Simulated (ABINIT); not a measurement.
Set up this calculation in ABINIT 10.8.3 (patched build), as the native input.

- Task: band structure
- Functional: PBEsol
- Potentials or basis: JTH PAW PBE v2.0
- Cutoff: 599 eV
- k mesh: 7 × 7 × 3
- Occupations: fermi-dirac, width 0.05 eV
- Spin: no spin polarisation
- Fine-grid cutoff: 1197.3 eV

The system is BiS, a slab with vacuum.

```
Bi S
1.0
     2.84711   -2.80452    0.00000
     2.84711    2.80452    0.00000
    -1.65829    0.00000   10.92523
Bi S
2 2
Direct
  0.81083 0.81083 0.65729
  0.18918 0.18918 0.34271
  0.26639 0.26639 0.61440
  0.73361 0.73361 0.38560
```

One way to write it, as run:

run.abi

```
ndtset 2

pp_dirpath "./"
pseudos "Bi.GGA_PBE-JTH.xml, S.GGA_PBE-JTH.xml"

acell 3.9964151383 3.9964151383 11.0503649862 Angstrom
rprim
     0.7124154777    -0.7017579263     0.0000000000
     0.7124154777     0.7017579263     0.0000000000
    -0.1500662650     0.0000000000     0.9886759409
ntypat 2
znucl 83 16
natom 4
typat 1 1 2 2
xred
     0.8108250000     0.8108250000     0.6572910000
     0.1891750000     0.1891750000     0.3427090000
     0.2663910000     0.2663910000     0.6144050000
     0.7336090000     0.7336090000     0.3855950000
chkprim 0
chksymtnons 0
tolsym 1.0e-6

ecut 22.0
pawecutdg 44.0
pawxcdev 0

ixc -116133

occopt 3
tsmear 0.05 eV

nstep 100

iomode 3
prtwf 0
prteig 0
prtebands 0
enunit 1
prtden1 1

kptopt1 1
ngkpt1 7 7 3
nshiftk1 1
shiftk1 0.0 0.0 0.0
nband1 26
tolvrs1 1.0e-9

iscf2 -2
getden2 1
nband2 32
nbdbuf2 4
tolwfr2 1.0e-11
kptopt2 -4
ndivsm2 6
prteig2 1
kptbounds2
     0.0000000000     0.0000000000     0.0000000000
    -0.5000000000    -0.5000000000     0.0000000000
    -0.5082581923    -0.5082581923     0.2135868934
    -0.5000000000    -0.5000000000     0.5000000000
    -0.5210255226    -0.4789744774     0.5000000000
```

Potentials or basis: JTH PAW PBE v2.0.

Command:

```bash
$ abinit run.abi > log 2>&1
```

It gave:

```yaml
Largest_force: 0.180 eV/Å
Band_gap_on_the_k_mesh: none (metal or under the smearing width)
Valence_electrons_inside_the_program's_atomic_spheres: Bi 12.08; S 3.49
```

Caveat: the PAW data sets were made with another functional, which shifts forces and pressure a little; spin-orbit coupling is left out, which moves the levels of the heavy elements.

It took 13 min on 1 thread of AMD EPYC 9R45 96-Core Processor (Zen 5), on a shared host, peak memory 0.75 GiB.
